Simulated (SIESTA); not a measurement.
Runs of SIESTA 5.4.2 on Cu. The structure is cubic, space group Fm-3m (No. 225). The conventional cell has a = 3.615 Å, b = 3.615 Å, c = 3.615 Å, α = 90.00°, β = 90.00°, γ = 90.00°. Around Cu (site symmetry m-3m) lie 12 Cu at 2.56 Å. 

```csv
task,level,potentials or basis,cell,optimiser,force tolerance,energy shift,gap on the mesh (eV),pressure (GPa)
relaxation of cell and atoms,PBE,"PseudoDojo 0.4 standard (PBE files), TZDP (energy shift 0.002 Ry)",relaxed,CG,0.02 eV/Å,0.002 Ry,none,0.0
band structure,PBE,"SG15 1.2 (PBE files) or PseudoDojo by element, DZP (energy shift 0.002 Ry)",as given,-,-,0.002 Ry,none,(a)
band structure,PBEsol,"PseudoDojo 0.4 standard (PBEsol files), DZP (energy shift 0.002 Ry)",as given,-,-,0.002 Ry,none,-7.8
band structure,PBE,"PseudoDojo 0.4 standard (PBE files), SZ (energy shift 0.002 Ry)",as given,-,-,0.002 Ry,none,43.0
band structure,PBE,"PseudoDojo 0.4 standard (PBE files), TZDP (energy shift 0.01 Ry)",as given,-,-,0.01 Ry,none,-1.3
```

Alike in all rows: no spin polarisation; k mesh 13 × 13 × 13; smearing fermi-dirac 0.05 eV; grid cutoff 800 Ry.

Task: Estimate the missing entries.

Result: (a) 4.1.

Caveats: the basis of atomic orbitals isn't converged, which shifts pressures, moduli and gaps; semicore shells carry a single zeta, which can move pressures by several GPa and volumes by a few percent (some runs); the basis has no polarisation orbitals (some runs); the pressure on the cell as given is tens of GPa (some runs); short orbitals over semicore shells can move pressures by several GPa (some runs).

A gap of «none» marks a metal or a gap under the smearing width.

Wall-clock times: PBE band structure (3 runs), 6.2 to 28 s each; PBEsol band structure, 26 s; PBE cell relaxation, 2.1 min. They ran on one thread of Arm Neoverse V1. Launch command of the longest: `siesta Cu.fdf > Cu.out 2>&1`. The times give a sense of scale, and aren't a controlled comparison. The hosts were shared, so the times are rough.
